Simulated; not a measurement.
Method: DFT PBE, scalar-relativistic, plane waves, PAW. Settings: cutoff 420 eV, Γ-centred meshes spaced at most about 0.3 Å⁻¹, and about 0.25 Å⁻¹ or finer for metals (2π included), Gaussian smearing. No spin polarisation.

Each guess is relaxed in cell and atoms at zero pressure, on a coarse mesh first where it starts far from rest and then on a converged one. The steps can't lower the symmetry of the start, but it can rise. Energies are static (0 K, no zero-point motion).

Two unrelaxed guesses for LaBi:

A.

```cif
data_structure
_symmetry_space_group_name_H-M 'Pm-3m'
_symmetry_Int_Tables_number 221
_cell_length_a 4.1144
_cell_length_b 4.1144
_cell_length_c 4.1144
_cell_angle_alpha 90.000
_cell_angle_beta 90.000
_cell_angle_gamma 90.000
_cell_volume 69.65
loop_
_atom_site_label
_atom_site_type_symbol
_atom_site_symmetry_multiplicity
_atom_site_Wyckoff_symbol
_atom_site_fract_x
_atom_site_fract_y
_atom_site_fract_z
_atom_site_occupancy
La1 La 1 a 0.00000 0.00000 0.00000 1
Bi1 Bi 1 b 0.50000 0.50000 0.50000 1
```

B.

```cif
data_structure
_symmetry_space_group_name_H-M 'P-6m2'
_symmetry_Int_Tables_number 187
_cell_length_a 3.8548
_cell_length_b 3.8548
_cell_length_c 6.0339
_cell_angle_alpha 90.000
_cell_angle_beta 90.000
_cell_angle_gamma 120.000
_cell_volume 77.65
loop_
_atom_site_label
_atom_site_type_symbol
_atom_site_symmetry_multiplicity
_atom_site_Wyckoff_symbol
_atom_site_fract_x
_atom_site_fract_y
_atom_site_fract_z
_atom_site_occupancy
La1 La 1 b 0.00000 0.00000 0.50000 1
Bi1 Bi 1 e 0.66667 0.33333 0.00000 1
```

**Question.** Where do they end, and which end is lower?

**Answer.** B ends lower, by 24 meV/atom. A: Pm-3m at 34.8 Å³/atom → Pm-3m (caesium chloride type) at 33.3 Å³/atom; B: P-6m2 at 38.8 Å³/atom → P-6m2 (tungsten carbide type) at 37.9 Å³/atom. Counting all near atoms (those within 1.25 times the shortest distance at each site; a plus sign parts nearer from farther groups), the end of A has La 8+6, Bi 8+6 and the end of B has La 6+2, Bi 6+2. End of A. Conventional cell: a = 4.052 Å. Around La lie 8 Bi at 3.51 Å and 6 La at 4.05 Å; Bi has 8 La at 3.51 Å and 6 Bi at 4.05 Å. End of B. Conventional cell: a = 4.568 Å, c = 4.198 Å. Around La lie 6 Bi at 3.37 Å and 2 La at 4.20 Å; Bi is surrounded by 6 La at 3.37 Å.

Ends held by symmetry can be saddle points. Neither end is the lowest form computed: that has the rock salt type, space group Fm-3m (No. 225), is reached from a Materials Project cell and lies 208 meV/atom below the better end. For metals, differences of a few meV/atom aren't resolved. Spin–orbit coupling, which can matter for Bi, is left out. Some types were kept out of the candidates beforehand, so the set may lack a known form.
